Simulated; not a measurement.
**AlGaN2: do energies and stresses tell the same story?**

Level of theory: DFT r2SCAN, scalar-relativistic, plane waves, PAW.

Plane waves to 500 eV, a k mesh through Γ of 12×12×6 on the computed 4-atom cell and Gaussian smearing (0.02 eV); no spin polarisation.

Relaxed cell: P3m1, a = 3.143 Å, b = 3.143 Å, c = 5.093 Å, α = 90.00°, β = 90.00°, γ = 120.00°, 4 atoms in the primitive cell. Whether it is the stable form of this composition wasn't checked.

Energies at zero smearing and pressures from the stress tensor, at volumes with shape and atoms relaxed:
```
V (Å³/atom) E − E(first) (meV/atom) P (GPa)
      9.588                     0.00    33.81
      9.915                   -58.00    23.32
     10.242                   -96.18    14.34
     10.568                  -117.36     6.63
     10.895                  -123.95     0.00
     11.222                  -118.01    -5.69
     11.549                  -101.30   -10.57
     11.985                   -64.90   -16.01
```

Q: Check P = −dE/dV between neighbouring volumes, and get the bulk modulus from the pressures alone.

A: With 1 eV/Å³ = 160.2 GPa:
```csv
middle V (Å³/atom),−ΔE/ΔV (GPa),mean P (GPa)
9.751,28.430,28.565
10.078,18.715,18.832
10.405,10.383,10.483
10.732,3.230,3.315
11.059,-2.913,-2.841
11.386,-8.189,-8.126
11.767,-13.382,-13.289
```

The two differ by 0.13 GPa at most. The mean of two end pressures misses the average over a step by about ΔV² P″/12, up to 0.13 GPa here; with that taken off 0.00 GPa remains. Around V = 10.895 Å³/atom, the two neighbours give B = −V ΔP/ΔV = 10.895 × 12.31 / 0.654 = 205.2 GPa, against B0 = 204.1 GPa from the Birch–Murnaghan fit of the energies.

Wall time of the runs with 4 atoms in the input, where recorded: r2SCAN fixed-volume relaxation (7 runs), 19 to 31 s each on one thread of Intel Xeon 6975P-C (Granite Rapids); r2SCAN cell relaxation, 38 s on one thread of Intel Xeon Platinum 8488C (Sapphire Rapids); r2SCAN single point, 55 s on one thread of Intel Xeon 6975P-C (Granite Rapids). The times give a sense of scale, and aren't a controlled comparison. The hosts were shared, and the program was a development build.
